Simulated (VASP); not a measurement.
# InAs: DFT settings for training a machine-learned force field, 6 variants

InAs, F-43m (no. 216), 24 atoms in the cell. PBE, machine-learned force field (training under varied DFT settings); PAW potentials In, As (PBE set).

| DFT setting moved | Force error on the training data (meV/Å) | Energy error on the training data (meV/atom) | Change of the training forces when computed anew to a tighter threshold (meV/Å) | MD steps with a DFT calculation | MD steps |
|---|---|---|---|---|---|
| as recommended | 47.3 | 1.310 | 0.84 | 73 | 2000 |
| wider smearing | 45.2 | 1.026 | 0.80 | 61 | 2000 |
| narrow smearing | 45.7 | 1.178 | 1.18 | 64 | 2000 |
| loose EDIFF | 47.1 | 1.141 | 1.35 | 73 | 2000 |
| no real-space projectors, PREC=Accurate | 43.9 | 1.241 | 0.09 | 62 | 2000 |
| low cutoff | 44.2 | 1.237 | 0.59 | 63 | 2000 |

Limits: Each row's error is against its own DFT data and its own structures: it shows how well they can be learned, not how right they are.

## Input of the first row

INCAR.step1:
```
SYSTEM = InAs
PREC     = Normal         ! precision mode
ENCUT    = 280            ! plane-wave cutoff, eV
EDIFF    = 1E-6           ! SCF threshold, eV
ISMEAR   = 0              ! smearing method
SIGMA    = 0.05           ! smearing width, eV
ALGO     = Normal         ! electronic algorithm
LREAL    = Auto         
LASPH    = .True.         ! aspherical terms in the spheres
NELM     = 80             ! most SCF steps
NELMIN   = 4            
LWAVE    = .False.        ! write WAVECAR
LCHARG   = .False.        ! write CHGCAR
GGA      = PE             ! functional
KPAR     = 4            
NCORE    = 2            
IBRION   = 0              ! ionic algorithm
NSW      = 2000           ! ionic steps
POTIM    = 3              ! step
TEBEG    = 400          
TEEND    = 790          
ISYM     = 0            
MDALGO   = 3            
LANGEVIN_GAMMA= 10 10        
ISIF     = 2              ! what is computed and relaxed
RANDOM_SEED= 438601 0 0   
ML_LMLFF = .True.       
ML_MODE  = train        
NWRITE   = 0            
ML_MCONF = 600          
ML_MB    = 1200          
```

INCAR.step2:
```
SYSTEM = InAs
ML_LMLFF = .True.       
ML_MODE  = refit        
LWAVE    = .False.        ! write WAVECAR
LCHARG   = .False.        ! write CHGCAR
```

INCAR.step3:
```
SYSTEM = InAs
PREC     = Normal         ! precision mode
ENCUT    = 280            ! plane-wave cutoff, eV
EDIFF    = 1E-7           ! SCF threshold, eV
ISMEAR   = 0              ! smearing method
SIGMA    = 0.05           ! smearing width, eV
ALGO     = Normal         ! electronic algorithm
LREAL    = Auto         
LASPH    = .True.         ! aspherical terms in the spheres
NELM     = 80             ! most SCF steps
NELMIN   = 4            
LWAVE    = .False.        ! write WAVECAR
LCHARG   = .False.        ! write CHGCAR
GGA      = PE             ! functional
KPAR     = 4            
NCORE    = 2            
IBRION   = 11             ! ionic algorithm
ISIF     = 2              ! what is computed and relaxed
NSW      = 5              ! ionic steps
ISYM     = 0             
```

KPOINTS.step1:
```
k-points
0
Monkhorst-Pack
  2 2 2
```

KPOINTS.step2:
```
k-points
0
Gamma
  1 1 1
```

POSCAR.fr:
```
  0.967755116742    0.022616449708    0.010366250058
  0.975451420772    0.032629750444    0.318273414920
  0.982493973227    0.015440342294    0.651210500435
  0.980606655457    0.506236275305    0.013335450324
  0.007030979379    0.508935619024    0.340700268346
  0.001207227343    0.464259986882    0.677872253024
  0.507292410748    0.965251044655    0.004486262418
  0.493415672272    0.997461831013    0.356843048127
  0.502139399049    0.002294997420    0.673321119991
  0.463648553833    0.499263906019    0.010585982670
  0.498897034564    0.522408143759    0.337765510176
  0.484013375127    0.505853156909    0.684654841808
  0.382316714221    0.376805267229    0.266450826702
  0.367273383997    0.388957894866    0.587962974197
  0.358375227202    0.352196389132    0.931516596215
  0.384894309669    0.899390867091    0.244592572996
  0.351647164956    0.889759659220    0.605904652377
  0.330991244305    0.874715316197    0.928007822640
  0.873858158862    0.398109448302    0.262158710977
  0.857976880252    0.380574996055    0.588095687548
  0.858096933002    0.384037527206    0.929672405985
  0.853445523057    0.867950183596    0.255574734730
  0.878744581001    0.851866464509    0.573836490230
  0.868948531434    0.882844643046    0.910836154734

  0.991628729712    0.023599521334    0.013213834031
  0.995309010228    0.002034115885    0.336264938672
  0.998954441981    0.002482141777    0.653769283943
  0.996370516270    0.499430737764    0.030792546464
  0.020347255671    0.474362427535    0.362765739153
  0.983931305982    0.503471271698    0.697706052604
  0.532471895892    0.951040655163    0.017888426002
  0.520413300446    0.980006015123    0.353446499095
  0.479068798395    0.050647429057    0.677689228547
  0.487687142157    0.503524745499    0.977421764024
  0.492735161387    0.499683579935    0.348737501504
  0.486461932256    0.551704505917    0.694477709344
  0.415508269127    0.357802865888    0.246413657031
  0.364350172659    0.419088815571    0.597113785296
  0.351325325669    0.324621983952    0.944510097782
  0.372439506396    0.876477517541    0.265237235870
  0.351398530921    0.920879010404    0.591589467114
  0.371789996787    0.874074283248    0.931447525464
  0.859750888504    0.374437182556    0.281171955473
  0.870324826782    0.381065247478    0.605428310879
  0.859037327129    0.401374227516    0.940248340178
  0.895449310749    0.834134316387    0.264636939923
  0.846425394057    0.872778617669    0.597299898329
  0.898814852000    0.877822497729    0.915302133855

  0.944856707608    0.096167872336    0.982217089091
  0.951193476342    0.120370681546    0.285012249143
  0.983866198033    0.094572795515    0.585720251842
  0.066280389398    0.563370408255    0.947793921869
  0.020801015425    0.554956751960    0.295868453415
  0.976857579750    0.595109550132    0.625566763261
  0.538815608488    0.013003199611    0.934130872617
  0.444308251561    0.114555885477    0.290427084511
  0.472853236722    0.170785152642    0.598890613066
  0.538572397253    0.587568100267    0.937533760102
  0.466632362936    0.649070784609    0.281762827672
  0.482777084911    0.644231894677    0.614140711048
  0.382141918803    0.478417955161    0.187175996780
  0.350260710361    0.543034193469    0.527884249150
  0.444812312267    0.429779039420    0.858100601840
  0.326804469400    0.033114160545    0.172849636262
  0.338654323010    0.017907514881    0.541777053287
  0.353669209784    0.967579004054    0.847134805802
  0.839667415816    0.480441961846    0.196659467697
  0.854656504528    0.446900880103    0.538942524292
  0.895521645588    0.463138438578    0.876492641186
  0.827244235741    0.949554370223    0.235310610095
  0.820000874563    0.968912769407    0.535649194860
  0.898433899601    0.963252049531    0.833233160720

  0.031165806472    0.062805493792    0.939664406697
  0.049932038751    0.076186187300    0.259175306425
  0.048122170146    0.098875580925    0.566785960539
  0.003706902962    0.599392700026    0.922190314018
  0.021001435335    0.551057315317    0.242963164363
  0.079181752503    0.587432523365    0.570802746218
  0.545852628597    0.041952709048    0.921379206404
  0.548446496106    0.055408249579    0.268380666648
  0.527399755836    0.058968747522    0.607858034789
  0.564643910225    0.540458022527    0.919416492617
  0.448573282929    0.594214601614    0.274090255515
  0.562254765966    0.524130276620    0.619948244882
  0.386848162332    0.445139563364    0.169397019034
  0.487083001488    0.434435820618    0.497862804562
  0.407943520577    0.420114036379    0.866269224880
  0.424075028244    0.954474914108    0.178223632185
  0.418571341986    0.913004680231    0.531850075735
  0.413746443182    0.907449906022    0.848803581313
  0.855331582018    0.444726259277    0.176442370474
  0.940148651762    0.454445922690    0.510339607060
  0.951026866568    0.434017303912    0.827504683718
  0.926594592096    0.932499722106    0.188535155633
  0.893770230665    0.987643152752    0.498608311432
  0.916573292032    0.975182471330    0.819548483205
```

POSCAR.step1:
```
InAs
1.0
    0.000000000000      6.036000000000      6.036000000000
    6.036000000000      0.000000000000      6.036000000000
    9.054000000000      9.054000000000      0.000000000000
In As
12 12
Direct
   -0.003830960201      0.001362156801     -0.006222428094
    0.004101926907     -0.003011406039      0.338127188075
    0.002567657733      0.004875143169      0.659754229832
   -0.012899318743      0.500639590473      0.010407158658
    0.013723492718      0.488293231342      0.334787513032
    0.002411593818      0.486025523742      0.664504290750
    0.497156903077     -0.004247493253     -0.001338570397
    0.494006482603      0.000134359763      0.336910946807
    0.493922435930     -0.010254676202      0.676217748559
    0.495540892373      0.502737882728     -0.003526581370
    0.506323177931      0.493300224245      0.329254994626
    0.494335094013      0.501726632324      0.663498761049
    0.374805695268      0.377428755353      0.241148696553
    0.389891817569      0.367231320163      0.581160896280
    0.380806306830      0.358242235639      0.914599167709
    0.365169706681      0.865064589659      0.256842673959
    0.379670144256      0.879892485286      0.578524807498
    0.379078111048      0.859997706417      0.918838859718
    0.879669726706      0.384731180739      0.241317112823
    0.887452464126      0.368928414394      0.591146551403
    0.871963611365      0.372006452890      0.924262051544
    0.880088799946      0.865969343541      0.255556365760
    0.876984063127      0.879071766822      0.581869978688
    0.877261074960      0.875148283178      0.914149595595
```

POSCAR.step2:
```
InAs
1.0
    0.0000000000      6.0360000000      6.0360000000
    6.0360000000      0.0000000000      6.0360000000
    9.0540000000      9.0540000000      0.0000000000
In As
12 12
Direct
    0.0000000000      0.0000000000      0.0000000000
    0.0000000000      0.0000000000      0.3333333333
    0.0000000000      0.0000000000      0.6666666667
    0.0000000000      0.5000000000      0.0000000000
    0.0000000000      0.5000000000      0.3333333333
    0.0000000000      0.5000000000      0.6666666667
    0.5000000000      0.0000000000      0.0000000000
    0.5000000000      0.0000000000      0.3333333333
    0.5000000000      0.0000000000      0.6666666667
    0.5000000000      0.5000000000      0.0000000000
    0.5000000000      0.5000000000      0.3333333333
    0.5000000000      0.5000000000      0.6666666667
    0.3750000000      0.3750000000      0.2500000000
    0.3750000000      0.3750000000      0.5833333333
    0.3750000000      0.3750000000      0.9166666667
    0.3750000000      0.8750000000      0.2500000000
    0.3750000000      0.8750000000      0.5833333333
    0.3750000000      0.8750000000      0.9166666667
    0.8750000000      0.3750000000      0.2500000000
    0.8750000000      0.3750000000      0.5833333333
    0.8750000000      0.3750000000      0.9166666667
    0.8750000000      0.8750000000      0.2500000000
    0.8750000000      0.8750000000      0.5833333333
    0.8750000000      0.8750000000      0.9166666667
```

POSCAR.step3:
```
InAs
1.0
    0.000000000000      6.036000000000      6.036000000000
    6.036000000000      0.000000000000      6.036000000000
    9.054000000000      9.054000000000      0.000000000000
In As
12 12
Direct
    0.995064747316      0.003752793914      0.992846171119
    0.003087529103      0.001088555133      0.337268679870
    0.995592240947      0.005470931063      0.662064549207
    0.988397611340      0.504081456506      0.009504483471
    0.014720809836      0.488765055180      0.333664120076
    0.998592933374      0.486885339323      0.665220423157
    0.497422149914      0.990566053448      0.998986570743
    0.492797274934      0.001681719417      0.338709075338
    0.496362403341      0.988633596257      0.677635677167
    0.496314066547      0.501176832128      0.995741869983
    0.506100174834      0.494665298609      0.327638481768
    0.495332809089      0.499979065291      0.665747468890
    0.376959884462      0.377132302136      0.240525010148
    0.386188944270      0.371722777734      0.582641106688
    0.379564113371      0.359935926716      0.912258961930
    0.364445374205      0.867634274679      0.256050496969
    0.375466273001      0.881402816067      0.578726946586
    0.379028030663      0.859371295070      0.919692656242
    0.879086050337      0.382294083712      0.244424114094
    0.881804037126      0.366181025840      0.591600371346
    0.871457621440      0.376838807941      0.920651083783
    0.880357294094      0.867155971471      0.255441556966
    0.878929286581      0.875824968752      0.582623375312
    0.877219588912      0.872427688064      0.914906406000
```

Commands (each step's output is kept before the next begins):
```
cat potpaw_PBE.64/In/POTCAR potpaw_PBE.64/As/POTCAR > POTCAR
# POSCAR: the crystal's sites, moved at random by about 0.06 A along each axis
cp INCAR.step1 INCAR
cp KPOINTS.step1 KPOINTS
cp POSCAR.step1 POSCAR
mpirun -np 8 vasp_std > vasp.out
cp ML_ABN ../ML_AB.mesh
cp ML_ABN ML_AB
cp INCAR.step2 INCAR
cp KPOINTS.step2 KPOINTS
cp POSCAR.step2 POSCAR
mpirun -np 8 vasp_gam > vasp.out
# POSCAR.fr: 4 further structures after the one in POSCAR, taken evenly from ML_AB
cp INCAR.step3 INCAR
cp KPOINTS.step1 KPOINTS
cp POSCAR.step3 POSCAR
mpirun -np 8 vasp_std < POSCAR.fr > vasp.out
```

Changes of the last row against the first:
```
(steps 1 and 3)
- ENCUT = 280
+ ENCUT = 170
```

VASP 6.6.1 took 396 s on 8 cores (AMD EPYC 9R45 (Zen 5)), a shared host.
